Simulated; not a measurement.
**MgSe: convergence with smearing width**

The system is MgSe.

```
Se Mg
1.0
     0.00000    2.72550    2.72550
     2.72550    0.00000    2.72550
     2.72550    2.72550    0.00000
Se Mg
1 1
Direct
  0.48691 0.50455 0.49757
  0.00322 0.99083 0.99151
```

The cell isn't the ideal one: atoms moved at random, drawn with an rms of 0.05 Å.

| Quantity | Value |
| --- | --- |
| Program | unnamed code |
| Task | convergence study |
| Functional | PBE |
| Potentials or basis | built-in PAW |
| Cutoff | 420 eV (not typed: the program's choice for these potentials) |
| k mesh | 6 × 6 × 6 |
| Occupations | gaussian, width 0.3 eV |
| Spin | no spin polarisation |

These are the settings of the first run; the series varies smearing width, with any setting tied to it.

Hardware: 2 threads of Arm Neoverse V2, with other jobs on the host.

| smearing width | energy less the tightest run, at zero smearing (meV/atom) | SCF cycles | CPU time (s) | peak memory (GiB) |
| --- | --- | --- | --- | --- |
| 0.3 eV | 0.00 | 7 | 5.3 | 0.36 |
| 0.2 eV | 0.00 | 7 | 5.4 | 0.36 |
| 0.15 eV | 0.00 | 7 | 5.7 | 0.36 |
| 0.1 eV | 0.00 | 7 | 5.4 | 0.36 |
| 0.05 eV | 0.00 | 7 | 5.4 | 0.36 |
| 0.025 eV | 0.00 | 7 | 5.3 | 0.36 |
| 0.01 eV | 0.00 | 7 | 5.5 | 0.36 |
| 0.005 eV | 0.00 | 7 | 5.5 | 0.36 |

Against the tightest run, the energy stays within 1 meV/atom from 0.3 eV on. The tightest run that finished is the yardstick and may itself not be fully converged.
